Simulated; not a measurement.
A plane-wave DFT run (scalar-relativistic PAW potentials unless the input names others): input and command.

```yaml
crystal:
  lattice:
    - [3.688849168, 0.0, 0.0]
    - [0.0, 4.2793789344, 0.0]
    - [0.0, 0.0, 31.3507275075]
  atoms:
    - { symbol: Ge, position: [0.75, 0.6276892151, 0.4592663396] }
    - { symbol: S, position: [0.25, 0.0123526315, 0.4655524654] }
    - { symbol: S, position: [0.75, 0.5123526315, 0.5344475346] }
    - { symbol: Ge, position: [0.25, 0.1276892151, 0.5407336604] }
  periodic: [true, true, false]
basis:
  ecutwfc: 420
kpoints:
  mp_grid: { grid: [8, 6, 1] }
hamiltonian:
  xc: pbe
  dispersion: d3bj
  hubbard: { sites: [{ species: S, l: f, u_eff: 4.0 }] }
scf:
  occupations: { method: gaussian, width: 0.02 }
  max_iter: 75
output:
  forces: true
  eigenvalues: true
  stress: true
efield:
  axis: 3
  amplitude: 0.1
```

```bash
dft run input.yaml --threads 2 --pin off --max-ram 5120MiB --backend cpu --events-out ev --progress --plain --runs-dir out
```

Q: What will the program do with this input?

A: The program refuses it, because of a U on a shell that isn't there (hamiltonian.hubbard: not typed → {"sites": [{"species": "S", "l": "f", "u_eff": 4.0}]}). Without that key it is accepted.

Abridged log:
```
Error: inconsistent input (hamiltonian.hubbard.sites[].l, hamiltonian.hubbard.sites[].shell): the file of S doesn't list 4f, and it can't be added: PBE doesn't bind the shell 4f of the free atom, whose level lies at +1.13 eV. Type an atom or ion with it (hamiltonian.pseudopotentials.projection_atoms), take another file or name another shell
```